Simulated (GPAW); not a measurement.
# HgTe (Fm-3m) in GPAW: equation of state

Aim: energy against volume of HgTe in PBE, for its equilibrium volume and stiffness.

Everything below comes from runs of GPAW 26.7.0. Logs are shortened: lines on timing, memory, paths and dates and some standing lists are left out, and cuts for length are marked. The log counts tension as positive stress, the text compression.

## (1) The crystal as given

It takes space group Fm-3m (No. 225, cubic). The conventional cell has a = 6.360 Å, b = 6.360 Å, c = 6.360 Å, α = 90.00°, β = 90.00°, γ = 90.00°. Hg (site symmetry m-3m) has 6 Te at 3.18 Å as nearest neighbours. Around Te (site symmetry m-3m) lie 6 Hg at 3.18 Å.

Measurements of this composition are mostly on another form, of space group No. 216.

## (2) Equation of state, PBE

Input file run.py:

```python
from ase import Atoms
from ase.eos import EquationOfState
from ase.io import Trajectory
from ase.units import GPa
from gpaw import GPAW, PW

atoms = Atoms(['Hg', 'Te'],
              cell=[[0.0, 3.18, 3.18],
                    [3.18, 0.0, 3.18],
                    [3.18, 3.18, 0.0]],
              scaled_positions=[[0.0, 0.0, 0.0],
                                [0.5, 0.5, 0.5]],
              pbc=True)

traj = Trajectory('eos.traj', 'w')
volumes, energies = [], []
for x in [0.94, 0.96, 0.98, 1.0, 1.02, 1.04, 1.06]:
    a = atoms.copy()
    a.set_cell(atoms.cell * x**(1 / 3), scale_atoms=True)
    calc = GPAW(mode=PW(600),
                xc='PBE',
                kpts={'size': (7, 7, 7), 'gamma': True},
                occupations={'name': 'fermi-dirac', 'width': 0.05},
                nbands=18,
                convergence={'density': 1e-05, 'energy': 1e-05},
                maxiter=150,
                txt=f'eos-{x:.2f}.txt')
    a.calc = calc
    energies.append(a.get_potential_energy(force_consistent=True))
    volumes.append(a.get_volume())
    p = -a.get_stress()[:3].mean() / GPa
    calc.write(f'eos-{x:.2f}.gpw')
    traj.write(a)
    print(f'{x:.2f} {volumes[-1]:10.4f} A^3 {energies[-1]:14.6f} eV {p:9.3f} GPa', flush=True)

v0, e0, B = EquationOfState(volumes, energies, eos='birchmurnaghan').fit()
print(f'V0 = {v0:.4f} A^3, E0 = {e0:.6f} eV, B0 = {B / GPa:.2f} GPa')
```

Potentials or basis: GPAW PAW data sets (gpaw-data 1.2.1), pw.

Started as:

```bash
OMP_NUM_THREADS=1 python run.py
```

The program printed:

```text
__  _  _
 | _ |_)|_||  |
 |__||  | ||/\| - 26.7.0

Input parameters:
  mode=PW(ecut=600.0),
  convergence={'density': 1e-05, 'energy': 1e-05},
  kpts=MonkhorstPack(size=(7, 7, 7), gamma=True),
  maxiter=150,
  nbands=18,
  occupations=Occupations(name='fermi-dirac', width=0.05),
  xc=XC(name='PBE')

Diagonalizing LCAO Hamiltonian
Converting LCAO to pw mode

                Te

       Hg

Atoms  # Å, Bohr magnetons
|   | symbol |        x |        y |        z |    initial magnetic moments |
|---|--------|----------|----------|----------|-----------------------------|
| 0 |     Hg | 0.000000 | 0.000000 | 0.000000 | ( 0.0000,  0.0000,  0.0000) |
| 1 |     Te | 3.115084 | 3.115084 | 3.115084 | ( 0.0000,  0.0000,  0.0000) |

Unit cell  # Å
| periodic |        x |        y |        z |  lengths |    angles |
|----------|----------|----------|----------|----------|-----------|
|      yes | 0.000000 | 3.115084 | 3.115084 | 4.405394 | 60.000000 |
|      yes | 3.115084 | 0.000000 | 3.115084 | 4.405394 | 60.000000 |
|      yes | 3.115084 | 3.115084 | 0.000000 | 4.405394 | 60.000000 |

Number of symmetries: 48
Symmetry operations  # r_c * U_cc + t_c -> r_c
|    | kind |            matrix            |
|----|------|------------------------------|
|  0 |  σ   |  1, 0, 0,  1, 0,-1,  1,-1, 0 |
|  1 |  C2  |  1, 0, 0,  1,-1, 0,  1, 0,-1 |
|  2 |  E   |  1, 0, 0,  0, 1, 0,  0, 0, 1 |
|  3 |  σ   |  1, 0, 0,  0, 0, 1,  0, 1, 0 |
|  4 |  C4  |  1, 0,-1,  1, 0, 0,  1,-1, 0 |
|  5 |  S6  |  1, 0,-1,  1,-1, 0,  1, 0, 0 |
|  6 |  σ   |  1, 0,-1,  0, 1,-1,  0, 0,-1 |
|  7 |  C3  |  1, 0,-1,  0, 0,-1,  0, 1,-1 |
|  8 |  S6  |  1,-1, 0,  1, 0, 0,  1, 0,-1 |
|  9 |  C4  |  1,-1, 0,  1, 0,-1,  1, 0, 0 |
| 10 |  C3  |  1,-1, 0,  0,-1, 1,  0,-1, 0 |
| 11 |  σ   |  1,-1, 0,  0,-1, 0,  0,-1, 1 |
| 12 |  σ   |  0, 1, 0,  1, 0, 0,  0, 0, 1 |
| 13 |  C4  |  0, 1, 0,  0, 1,-1, -1, 1, 0 |
| 14 |  C3  |  0, 1, 0,  0, 0, 1,  1, 0, 0 |
| 15 |  S6  |  0, 1, 0, -1, 1, 0,  0, 1,-1 |
| 16 |  C2  |  0, 1,-1,  1, 0,-1,  0, 0,-1 |
| 17 |  σ   |  0, 1,-1,  0, 1, 0, -1, 1, 0 |
| 18 |  S4  |  0, 1,-1,  0, 0,-1,  1, 0,-1 |
| 19 |  C4  |  0, 1,-1, -1, 1, 0,  0, 1, 0 |
| 20 |  C3  |  0, 0, 1,  1, 0, 0,  0, 1, 0 |
| 21 |  σ   |  0, 0, 1,  0, 1, 0,  1, 0, 0 |
| 22 |  S6  |  0, 0, 1,  0,-1, 1, -1, 0, 1 |
| 23 |  C4  |  0, 0, 1, -1, 0, 1,  0,-1, 1 |
| 24 |  S4  |  0, 0,-1,  1, 0,-1,  0, 1,-1 |
| 25 |  C3  |  0, 0,-1,  0, 1,-1,  1, 0,-1 |
| 26 |  C2  |  0, 0,-1,  0,-1, 0, -1, 0, 0 |
| 27 |  S6  |  0, 0,-1, -1, 0, 0,  0,-1, 0 |
| 28 |  S4  |  0,-1, 1,  1,-1, 0,  0,-1, 0 |
| 29 |  C4  |  0,-1, 1,  0, 0, 1, -1, 0, 1 |
| 30 |  C2  |  0,-1, 1,  0,-1, 0,  1,-1, 0 |
| 31 |  σ   |  0,-1, 1, -1, 0, 1,  0, 0, 1 |
| 32 |  C3  |  0,-1, 0,  1,-1, 0,  0,-1, 1 |
| 33 |  S6  |  0,-1, 0,  0, 0,-1, -1, 0, 0 |
| 34 |  S4  |  0,-1, 0,  0,-1, 1,  1,-1, 0 |
| 35 |  C2  |  0,-1, 0, -1, 0, 0,  0, 0,-1 |
| 36 |  C2  | -1, 1, 0,  0, 1, 0,  0, 1,-1 |
| 37 |  S6  | -1, 1, 0,  0, 1,-1,  0, 1, 0 |
| 38 |  S4  | -1, 1, 0, -1, 0, 1, -1, 0, 0 |
| 39 |  C3  | -1, 1, 0, -1, 0, 0, -1, 0, 1 |
| 40 |  S6  | -1, 0, 1,  0, 0, 1,  0,-1, 1 |
| 41 |  C2  | -1, 0, 1,  0,-1, 1,  0, 0, 1 |
| 42 |  C3  | -1, 0, 1, -1, 1, 0, -1, 0, 0 |
| 43 |  S4  | -1, 0, 1, -1, 0, 0, -1, 1, 0 |
| 44 |  C2  | -1, 0, 0,  0, 0,-1,  0,-1, 0 |
| 45 |  i   | -1, 0, 0,  0,-1, 0,  0, 0,-1 |
| 46 |  σ   | -1, 0, 0, -1, 1, 0, -1, 0, 1 |
| 47 |  C2  | -1, 0, 0, -1, 0, 1, -1, 1, 0 |

BZ-sampling:
  Number of BZ points: 343
  Number of IBZ points: 20

  Monkhorst-Pack size: [7, 7, 7]
  Monkhorst-Pack shift: [0, 0, 0]

K-points  # in reciprocal-cell coordinates
|     |                                coordinates |     weight |
|-----|--------------------------------------------|------------|
|   0 | (  0.00000000,   0.00000000,   0.00000000) | 0.00291545 |
|   1 | (  0.14285714,   0.14285714,   0.00000000) | 0.01749271 |
|   2 | (  0.14285714,   0.14285714,   0.14285714) | 0.02332362 |
|   3 | (  0.28571429,   0.14285714,   0.14285714) | 0.03498542 |
|   4 | (  0.28571429,   0.28571429,   0.00000000) | 0.01749271 |
|   5 | (  0.28571429,   0.28571429,   0.14285714) | 0.06997085 |
|   6 | (  0.28571429,   0.28571429,   0.28571429) | 0.02332362 |
|   7 | (  0.42857143,  -0.28571429,  -0.28571429) | 0.03498542 |
|   8 | (  0.42857143,   0.28571429,  -0.42857143) | 0.13994169 |
|   9 | (  0.42857143,   0.28571429,  -0.28571429) | 0.06997085 |
| ... |                                            |            |
|  19 | (  0.42857143,   0.42857143,   0.42857143) | 0.02332362 |

Plane wave coefficients: 2026
Cutoff: 600.0 eV

Spin-components: 1 (collinear spins)
Bands:           18
Projectors:      11
Spin-degeneracy: 2
Datatype:        complex128

Density:
  Valence electrons: 24.0
  Components: 1
  Grid points: [25 25 25]
  Charge: 0.0  # |e|

Potential:
  Grid points: [25 25 25]

species:
  Hg:
    name:    Mercury
    Z:       80.0
    valence: 18
    core:    62
    charge:  0.0  # [|e|]
    compensation charges:
      type: gauss
      rc: 0.41  # [Å]
      lmax: 2
    cutoffs:
      filter: 2.17  # [Å]
      core: 2.06  # [Å]
    projectors
    | kind |    occ | energy [eV] | rcut [Å] |
    |------|--------|-------------|----------|
    |   6s |  2.000 |      -6.783 |    1.307 |
    |   5p |  6.000 |     -66.572 |    1.291 |
    |   6p |  0.000 |      -1.056 |    1.291 |
    |   5d | 10.000 |      -9.891 |    1.302 |
    |    s |        |      20.429 |    1.307 |
    |    d |        |      17.320 |    1.302 |

    Using partial waves for Hg as LCAO basis

  Te:
    name:    Tellurium
    Z:       52.0
    valence: 6
    core:    46
    charge:  0.0  # [|e|]
    compensation charges:
      type: gauss
      rc: 0.36  # [Å]
      lmax: 2
    cutoffs:
      filter: 2.09  # [Å]
      core: 3.17  # [Å]
    projectors
    | kind |    occ | energy [eV] | rcut [Å] |
    |------|--------|-------------|----------|
    |   5s |  2.000 |     -15.089 |    1.180 |
    |   5p |  4.000 |      -5.955 |    1.196 |
    |    s |        |      12.123 |    1.180 |
    |    p |        |      21.256 |    1.196 |
    |    d |        |       0.000 |    1.238 |

    Using partial waves for Te as LCAO basis

Reference energy: -717946.462161  # eV

eigensolver:
  PPCG
  Converge bands: occupied
  niter=2

density mixing:
  MSR1-Mixer
  Pratt-step length: 0.05
  Maximum mixing coefficient: 0.75
  Old densities: 10
  SVD Regularization: 0.005
  Good broyden scale: 1.0
  Trust region scale: 1.0
  Backstep threshold: 4.0
  History deletion threshold: 6.0
  Fourier metric: weight=20.0, sigma=0.015

occupation numbers:
  Fermi-Dirac:
    width: 0.0500  # eV

poisson solver:
  ecut: 4800.0  # eV

xc functional:
  name: PBE with 2 nearest neighbor stencil

convergence criteria:
- Maximum integral of absolute [dens]ity change: 1e-05 electrons / valence electron
- Maximum [total energy] change in last 3 cyles: 1e-05 eV / valence electron
- Maximum integral of absolute [eigenst]ate change: 4e-08 eV^2 / valence electron
maximum number of iterations: 150

SCF iterations
|iter     | |      energy | eigst |  dens |
|---------|-|-------------|-------|-------|
|iter:   1| |   -4.300437 | -0.21 |       |
|iter:   2| |   -4.263195 | -2.24 | -1.46 |
|iter:   3| |   -4.181065 | -2.17 | -1.51 |
|iter:   4| |   -4.196438 | -2.93 | -1.94 |
|iter:   5| |   -4.202487 | -3.08 | -2.30 |
|iter:   6| |   -4.202677 | -4.64 | -3.43 |
|iter:   7| |   -4.202712c| -5.21 | -3.84 |
|iter:   8| |   -4.202712c| -7.02 | -4.36 |
|iter:   9| |   -4.202712c| -7.31 | -4.99 |
|iter:  10| |   -4.202712c| -8.53c| -6.11c|

Converged in 10 steps
Energy contributions relative to reference atoms: (reference = -717946.462161)

Energy contributions:
  Kinetic:          20.252447
  Coulomb:         -16.540605
  Zero:             -2.013591
  External:          0.000000
  Xc:               -5.897650
  Entropy:          -0.006629
  Spinorbit:         0.000000
  ----------------------------
  Free energy:      -4.206026
  Extrapolated:     -4.202712

dipole moment: (-21.506469, -21.506469, -21.506469)  # |e|*Ang

Fermi level: 5.323
Eigenvalues  # (at kpt = [0.000, 0.000, 0.000])
| band index |      eig [eV] | occ [0-2] |
|------------|---------------|-----------|
|          0 |       -57.783 |     2.000 |
|        ... |               |           |
|          5 |        -1.323 |     2.000 |
|          6 |        -1.270 |     2.000 |
|          7 |        -1.270 |     2.000 |
|          8 |        -1.270 |     2.000 |
|          9 |         4.228 |     2.000 |
|         10 |         4.657 |     2.000 |
|         11 |         4.657 |     2.000 |
|         12 |         4.657 |     2.000 |
|         13 |        12.921 |     0.000 |
|         14 |        12.921 |     0.000 |
|         15 |        12.921 |     0.000 |
|         16 |        12.942 |     0.000 |
|         17 |        12.942 |     0.000 |

No gap
No difference between direct/indirect transitions

Stress tensor  # eV/Ang^3
|         x |         y |         z |
|-----------|-----------|-----------|
|  0.011666 | -0.000000 | -0.000000 |
| -0.000000 |  0.011666 | -0.000000 |
| -0.000000 | -0.000000 |  0.011666 |

# Writing to eos-0.94.gpw (mode='')
```

Run time: 2.1 min. Hardware: 1 thread of Arm Neoverse V1, shared host; peak memory 0.29 GiB.

Results:

- Equilibrium volume: 28.90 Å³/atom (rough: see the caveat)
- Bulk modulus: 47 GPa (rough)

Energy against volume, from the lowest point:
```tsv
volume (Å³/atom)	energy (meV/atom)
30.228	0.00
30.871	8.95
31.514	20.57
32.157	34.50
32.801	50.42
33.444	68.05
34.087	87.11
```

Caveat: the minimum lies near or beyond the end of the volumes run. Spin-orbit coupling is left out, which matters for the levels of Hg, Te.
